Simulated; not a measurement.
Which YAML input does this script hand to the engine? (the DFT code, driven from Python)

Run as a notebook:

```python
from pathlib import Path
import warnings

import dft as az
import numpy as np
from pymatgen.core import Lattice, Structure
from pymatgen.io.ase import AseAtomsAdaptor
```

```python
FILLING = "cold"
KGRID = (6, 6, 5)
N_EMPTY = 8
```

```python
warnings.simplefilter("ignore", az.DeckWarning)
```

```python
pmg_structure = Structure(
    Lattice([[4.34484, 0.0, 0.0], [-2.17242, 3.762742, 0.0], [0.0, 0.0, 5.21606]]),
    ["Ba", "Al", "Ge", "H"],
    [
        [0.0, 0.0, 0.0],
        [2 / 3, 1 / 3, 0.5395],
        [1 / 3, 2 / 3, 0.4551],
        [2 / 3, 1 / 3, 0.8703],
    ],
)
cell = az.Crystal.from_ase(AseAtomsAdaptor.get_atoms(pmg_structure))

cell.resolved().sites[-1]
```

    Site(symbol='H', position=(0.6666666666666666, 0.3333333333333333, 0.8703000000000001), moment=None, axis=None, held=None, saved=None)

```python
path = [
    ("G", (0.0, 0.0, 0.0)),
    ("M", (0.5, 0.0, 0.0)),
    ("K", (0.33333, 0.33333, 0.0)),
    ("G", (0.0, 0.0, 0.0)),
    ("A", (0.0, 0.0, 0.5)),
    ("L", (0.5, 0.0, 0.5)),
    ("H", (0.33333, 0.33333, 0.5)),
    ("A", (0.0, 0.0, 0.5)),
]
calc = (
    cell.calculation()
    .occupations(FILLING)
    .kpoints(*KGRID)
    .basis(34 * az.Ry)
    .functional(az.Functional.LDA)
    .band_structure([point for _, point in path], intervals=10)
    .scf(extra_bands=N_EMPTY)
    .forces()
    .potential_components()
)
outcome = calc.run()
rep = outcome.report
```

    

```python
outcome.lattice.cell_ang
```

    array([[ 4.34484011,  0.        ,  0.        ],
           [-2.17242005,  3.76274191,  0.        ],
           [ 0.        ,  0.        ,  5.21606   ]])

```python
print(f"free energy      {rep['free_energy_ev']:.5f} eV")
print(f"per atom         {rep['free_energy_ev'] / len(outcome.lattice.sites):.5f} eV")
print(f"SCF iterations   {rep['n_iterations']}  (converged: {rep['converged']})")
```

    free energy      -10526.14147 eV
    per atom         -2631.53537 eV
    SCF iterations   7  (converged: True)

```python
print("forces (eV/A)")
for site, force in zip(outcome.lattice.sites, rep["forces_ev_ang"]):
    print(f"  {site.symbol:2s} {force[0]:9.4f} {force[1]:9.4f} {force[2]:9.4f}")
```

    forces (eV/A)
      Ba   -0.0000   -0.0000    0.0153
      Al    0.0000    0.0000   -0.0753
      Ge   -0.0000   -0.0000   -0.0482
      H     0.0000   -0.0000    0.1082

```python
folder = Path(outcome.write_results("parts"))
text = (folder / "v_comp_z.tsv").read_text().splitlines()
rows = np.array([line.split() for line in text if not line.startswith("#")], dtype=float)
print(text[0])
print(np.array2string(rows[:: max(len(rows) // 12, 1)], precision=3, suppress_small=True))
```

    # z_ang	v_loc[eV]	v_h[eV]	v_xc[eV]
    [[  0.     11.416 -11.786 -10.56 ]
     [  0.391  12.119 -10.912  -9.827]
     [  0.782  14.256  -9.274  -8.745]
     [  1.174  12.47   -4.353  -8.195]
     [  1.565   1.557   5.901  -8.634]
     [  1.956 -16.899  20.496  -9.792]
     [  2.347 -30.795  31.076 -10.835]
     [  2.738 -21.227  22.234 -10.931]
     [  3.13   -2.761   6.661  -9.759]
     [  3.521  12.557  -5.619  -8.5  ]
     [  3.912  20.889 -12.648  -8.294]
     [  4.303  19.749 -14.403  -9.121]
     [  4.694  14.28  -13.238 -10.207]
     [  5.086  11.773 -12.078 -10.625]]

```python
bands = outcome.band_structure()
fermi = bands.fermi_energy_ev
print(f"zero of the bands: {fermi:.3f} eV, the Fermi level found on the SCF mesh")
for spin, channel in enumerate(bands.channels):
    print("channel", spin, "- computed levels within 8 eV of the Fermi level")
    for i, (label, _) in enumerate(path):
        levels = channel.eigenvalues_ev[i * 10] - fermi
        print(f"  {label:3s}", " ".join(f"{e:7.3f}" for e in levels if abs(e) < 8))
```

    zero of the bands: 7.832 eV, the Fermi level found on the SCF mesh
    channel 0 - computed levels within 8 eV of the Fermi level
      G    -4.671  -1.166  -0.824  -0.824   0.664   2.825   2.825   3.908   3.908   3.970   3.970   4.022
      M    -6.215  -3.429  -1.497  -0.912   0.371   1.908   2.655   3.056   5.356   5.735   6.632   7.329
      K    -7.786  -5.984  -3.477  -3.009  -1.122   0.851   2.439   3.460   5.240   5.418   5.567   6.335   6.498
      G    -4.671  -1.166  -0.824  -0.824   0.664   2.825   2.825   3.908   3.908   3.970   3.970   4.022
      A    -5.639  -0.470  -0.470  -0.430   0.846   1.529   1.529   2.253   2.253   2.590   5.121   7.474
      L    -5.744  -3.625  -1.988  -1.178   1.255   3.085   3.692   4.795   5.142   5.585   5.707   6.321
      H    -6.224  -3.350  -2.597  -0.828   2.692   3.230   4.116   4.439   4.480   4.715   4.728   5.727
      A    -5.639  -0.470  -0.470  -0.430   0.846   1.529   1.529   2.253   2.253   2.590   5.121   7.474

`input.yaml`:
```yaml
crystal:
  lattice:
    - [4.34484, 0.0, 0.0]
    - [-2.17242, 3.762742, 0.0]
    - [0.0, 0.0, 5.21606]
  atoms:
    - { symbol: Ba, position: [0.0, 0.0, 0.0] }
    - { symbol: Al, position: [0.6666666666667, 0.3333333333333, 0.5395] }
    - { symbol: Ge, position: [0.3333333333333, 0.6666666666667, 0.4551] }
    - { symbol: H, position: [0.6666666666667, 0.3333333333333, 0.8703] }
basis:
  ecutwfc: 462.5935661818
kpoints:
  mp_grid: { grid: [6, 6, 5] }
  band_path:
    path:
      - [0.0, 0.0, 0.0]
      - [0.5, 0.0, 0.0]
      - [0.33333, 0.33333, 0.0]
      - [0.0, 0.0, 0.0]
      - [0.0, 0.0, 0.5]
      - [0.5, 0.0, 0.5]
      - [0.33333, 0.33333, 0.5]
      - [0.0, 0.0, 0.5]
    npoints: 10
hamiltonian:
  xc: lda
scf:
  n_extra_bands: 8
  occupations: { method: cold }
output:
  write_potential_components: true
  forces: true
```

On the command line:
```console
$ dft run input.yaml --threads 1 --pin off --max-ram 3072MiB --backend cpu --events-out ev --progress --plain --runs-dir out
scf.n_extra_bands = 8 over 14 filled bands (N_el = 28.0): the run solves 22 bands
Engine: dft, aarch64-unknown-linux-gnu
Pseudopotentials: kind: paw
Pseudopotential: Ba, paw, valence charge 10, recommended cutoff 420 eV (normal), Ba.paw
Pseudopotential: Al, paw, valence charge 3, recommended cutoff 420 eV (normal), Al.paw
Pseudopotential: Ge, paw, valence charge 14, recommended cutoff 420 eV (normal), Ge.paw
Pseudopotential: H, paw, valence charge 1, recommended cutoff 420 eV (normal), H.paw
Functional definition: SPW92
  exchange = slater_x
  correlation = pw_c
Crystal: 4 atoms, lattice volume = 85.275 Å³
Basis set: ecut = 462.5935661818 eV, 1909 PW (Γ)
Bands: 22, of which v1, the nominal top of the filled ones, is band 14 counted from 1 (13 counted from 0)
Symmetry: 6 space group operations
Space group: P3m1 (ITA 156), of the structure as read, at distance tolerance 4.4e-5 Å
k-points: 27 of 180 (time reversal used)
Non-local potential: Ba, projectors of the file, l = 0: 3, l = 1: 2, l = 2: 2, l = 3: 2
Non-local potential: Al, projectors of the file, l = 0: 2, l = 1: 2, l = 2: 1
Non-local potential: Ge, projectors of the file, l = 0: 2, l = 1: 2, l = 2: 3, l = 3: 1
Non-local potential: H, projectors of the file, l = 0: 2, l = 1: 1
PAW form: soft (Blöchl's): semilocal exchange-correlation on the pseudo side does not see the compensation charge
PAW frozen core: Ba, regenerated for the run's functional, and the local potential with it (the file was generated under x = pbe(κ = 0.804, μ = 0.2195149727645171), c = pbe(β = 0.06672455060314922))
PAW frozen core: Al, regenerated for the run's functional, and the local potential with it (the file was generated under x = pbe(κ = 0.804, μ = 0.2195149727645171), c = pbe(β = 0.06672455060314922))
PAW frozen core: Ge, regenerated for the run's functional, and the local potential with it (the file was generated under x = pbe(κ = 0.804, μ = 0.2195149727645171), c = pbe(β = 0.06672455060314922))
PAW one-centre angular grid: Ba, 194 points (default); XC on 64 Gauss nodes
PAW one-centre angular grid: Al, 110 points (default); XC on 64 Gauss nodes
PAW one-centre angular grid: Ge, 590 points (default); XC on 64 Gauss nodes
PAW one-centre angular grid: H, 110 points (default); XC on 64 Gauss nodes
Initial density: superposition of atomic densities (neutral atoms: chi_scale 0, normalization atom), corrected by the library's trained network
Initial wavefunctions: pseudopotential atomic-orbital guess
Functional: x = slater, c = lda
SCF iter   1: F=—  HF=-10526.149957 eV  |F-HF|=—  |Δ(HF+E_count)|=         —  Δρ=5.98e-3  dr2=2.19e-2  ethr=1.77e-3  ⟨swp⟩=9.0  Hψ=3900  notcnv=0  defer=2
preconditioner: auto → Resta (q_TF=auto, 2.266 Å⁻¹)  ε∞=3.0  [insulator: Δε(μ)=0.861 eV  Ē_g=11.331 eV  σ=0.100 eV  W_gap=1.00  n_scr=20 (ndim 8)  ℏωp=16.1 eV  f_vac=0.000  D(μ)=-0.00/eV (n_scr^D=0)  ε∞_Penn≈3.0]
SCF iter   2: F=—  HF=-10526.143015 eV  |F-HF|=—  |Δ(HF+E_count)|=   6.94e-3  S|Δr|=   1.11e-9  Δρ=2.88e-3  dr2=5.36e-3  ethr=7.83e-5  ⟨swp⟩=2.0  Hψ=891  notcnv=0  defer=42
SCF iter   3: F=—  HF=-10526.141529 eV  |F-HF|=—  |Δ(HF+E_count)|=   1.49e-3  S|Δr|=   1.23e-9  Δρ=4.33e-4  dr2=1.89e-4  ethr=1.91e-5  ⟨swp⟩=2.7  Hψ=813  notcnv=0  defer=42
SCF iter   4: F=—  HF=-10526.141477 eV  |F-HF|=—  |Δ(HF+E_count)|=   5.27e-5  S|Δr|=  2.63e-10  Δρ=1.88e-4  dr2=2.29e-5  ethr=6.76e-7  ⟨swp⟩=2.0  Hψ=875  notcnv=0  defer=42
SCF iter   5: F=—  HF=-10526.141466 eV  |F-HF|=—  |Δ(HF+E_count)|=   1.06e-5  S|Δr|=  4.00e-11  Δρ=6.55e-5  dr2=3.61e-6  ethr=8.18e-8  ⟨swp⟩=2.0  Hψ=875  notcnv=0  defer=42
SCF iter   6: F=—  HF=-10526.141465 eV  |F-HF|=—  |Δ(HF+E_count)|=   1.07e-6  S|Δr|=  6.78e-12  Δρ=1.73e-5  dr2=3.37e-7  ethr=1.29e-8  ⟨swp⟩=2.0  Hψ=681  notcnv=0  defer=42
SCF iter   7: F=-10526.141465 eV  HF=-10526.141465 eV  |F-HF|=3.77e-9  |Δ(HF+E_count)|=   1.32e-9  S|Δr|=  7.30e-13  Δρ=3.33e-6  dr2=1.74e-8  ethr=3.57e-10  ⟨swp⟩=13.7  Hψ=4608  notcnv=0
SCF 1 converged in 7 iterations: F = -10526.141465 eV  dr2 = 1.74e-8
  greatest PAW one-centre occupation: 0.998 electrons in one spin orbital (limit 2), on the Ge atom at site 2 (counted from 0), in its partial waves of l = 2
NSCF: frozen V_eff on 71 k-points
SCF converged after 7 iterations
Stability not checked: this state was not tested for a lower state beside it, because cold or Methfessel-Paxton smearing, or corrected tetrahedra, fill the levels in a way that the test cannot read (fill_not_monotonic; see scf.lower_state_search)
Free energy (F): -10526.141465 eV
F+E_penalty+E_count: -10526.141465 eV  (lagrangian_ev)
Harris-Foulkes:  -10526.141465 eV  (|F-HF|=3.77e-9)
Internal energy: -10526.141465 eV  (E = F + TS)
E sigma→0 (E₀):  -10526.141465 eV
Fermi energy:    7.832397 eV
Step filling:    the computed levels leave a gap of 0.8826 eV = 8.8 smearing widths at the electron count; against every level under it full and every level over it empty, smearing changes F+E_penalty+E_count by +1.36e-11 meV and its σ→0 estimate by -2.82e-9 meV
--- Per-component energies (eV) ---
  E_band       = -191.870044
  E_kinetic    = 317.308178
  E_local      = -2998.056801  (includes V_loc(G=0)·N_el)
  E_nonlocal   = 493.785421
  E_hartree    = 1299.190095
  E_xc         = -290.800658
  E_vxc        = -242.543033  (∫ρ·V_xc dr)
  E_paw        = -7442.922116  (= ΣΔE_a)
  E_vpaw       = -360.744976  (= ΣTr[D̂ρ^β])
  E_aug_tail   = -0.000705  (compensation charges beyond the density's cutoff)
  E_ewald      = -1906.891436
  E_core_change = 2.246558  (= ΣΔE_core)
  E_smearing   = 0.000000  (= −TS)
  E_closure    = -0.000000  (closes the sum)
  E_count      = -0.000000  (occupations off the electron count; not in F)
  Σ components = -10526.141465   (vs F -10526.141465, Δ=0.00e0)
--- Forces (eV/Å), atoms counted from 1 ---
  atom   1  Ba    -0.00000000    -0.00000000     0.01531923
  atom   2  Al     0.00000000     0.00000000    -0.07530982
  atom   3  Ge    -0.00000000    -0.00000000    -0.04817163
  atom   4  H      0.00000000    -0.00000000     0.10820503
  max |Σ_I F_I| component: 4.28e-5 eV/Å
--- Band table (eV; the first three rows and the last of 27) ---
  k-point 0: bands = ["-19.8707", "-15.9927", "-15.9927", "-15.9510", "-15.9510", "-15.9474", "-5.2124", "-4.8394", "-4.8394", "-1.8468", "3.1617", "6.6668", "7.0084", "7.0084", "8.4960", "10.6574", "10.6574", "11.7407", "11.7407", "11.8024", "11.8024", "11.8540"]
  k-point 1: bands = ["-19.8696", "-15.9927", "-15.9927", "-15.9511", "-15.9511", "-15.9473", "-5.3190", "-4.8366", "-4.8366", "-1.5783", "2.8428", "6.8769", "7.1136", "7.1136", "8.6141", "9.9974", "9.9974", "10.9476", "10.9476", "10.9974", "13.0740", "13.0740"]
  k-point 2: bands = ["-19.8678", "-15.9927", "-15.9927", "-15.9512", "-15.9512", "-15.9473", "-5.4720", "-4.8319", "-4.8319", "-1.1050", "2.2954", "7.3045", "7.3205", "7.3205", "8.7099", "9.4365", "9.4365", "10.1999", "10.1999", "10.4308", "13.2216", "14.7912"]
  k-point 26: bands = ["-19.8154", "-15.9917", "-15.9908", "-15.9520", "-15.9511", "-15.9451", "-5.3493", "-5.2244", "-5.1422", "-0.1820", "1.6311", "4.5058", "5.1350", "6.9751", "10.7150", "11.0840", "11.1411", "12.1267", "12.2572", "12.3431", "13.3957", "13.8359"]
```

What to keep in mind:
- Absolute energies stand on the zero of these potentials, so only differences at equal settings mean something.
- The computed bands are complete only to about 4.0 eV above the Fermi level.
- An opening on this mesh may only mean that it misses a point where bands touch.
- The structure is a deposited one; some such entries were measured under pressure or heat, so a shift against it needn't be the functional's error alone.
- Levels are Kohn-Sham eigenvalues on this mesh, without spin-orbit coupling.
- Run time: 14 s on 1 thread of Arm Neoverse V2, on a shared host, peak memory 0.49 GiB.

(Lines on the test bed's own set-up are left out of the output.)
